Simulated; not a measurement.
BaCu2S2:

```
Ba Cu S
1.0
    -1.95096    1.95096    6.32505
     1.95096   -1.95096    6.32505
     1.95096    1.95096   -6.32505
Ba Cu S
1 2 2
Direct
  0.00000 0.00000 0.00000
  0.25000 0.75000 0.50000
  0.75000 0.25000 0.50000
  0.35899 0.35899 0.00000
  0.64101 0.64101 0.00000
```

The cell comes from a database or a generator and needn't be the stable form of this composition.

* Program: an electronic-structure code
* Task: single point
* Functional: PBE
* Potentials or basis: built-in PAW
* Cutoff: 420 eV (not typed: the program's choice for these potentials)
* k mesh: 10 × 10 × 10
* Occupations: fermi-dirac, width 0.05 eV
* Spin: no spin polarisation

On this cell: pressure 0.7 GPa; largest force 0.255 eV/Å; band gap on the k mesh 0.52 eV, direct.

The same run follows on a disturbed copy (atoms moved at random, drawn with an rms of 0.05 Å):

```
CELL_PARAMETERS angstrom
-1.95096 1.95096 6.32505
1.95096 -1.95096 6.32505
1.95096 1.95096 -6.32505
ATOMIC_POSITIONS crystal
Ba 0.00281 0.00485 0.00232
Cu 0.25704 0.74129 0.49941
Cu 0.74113 0.24895 0.48436
S 0.35335 0.36389 0.00058
S 0.64534 0.64493 0.00480
```

Question: What changes?

Answer: The energy moves by +3.6 meV/atom; pressure 1.0 GPa; largest force 0.462 eV/Å; band gap on the k mesh 0.49 eV, direct.

Forces on the atoms (eV/Å):
```
Ba  -0.006 -0.008 -0.057
Cu   0.107 -0.095  0.035
Cu  -0.005  0.116 -0.044
S   -0.110 -0.056  0.445
S    0.014  0.042 -0.379
```

Stress tensor (GPa, compression positive):
```
 1.17 -0.02 -0.20
-0.02  1.29 -0.25
-0.20 -0.25  0.65
```

Caveats: spin-orbit coupling is left out, which moves the levels of the heavy elements.

A k mesh can miss the band edges.

Timing: of two timed runs behind this (PBE single point; inputs of 5 atoms), the shorter took 12 s of wall time and the longer 2.1 min, on 2 threads of Arm Neoverse V1. Launch command: `dft run input.yaml --threads 2 --pin off --max-ram 5120MiB --backend cpu --events-out ev --progress --plain --runs-dir out`. The hosts were shared, so the times are rough. The program was a development build.
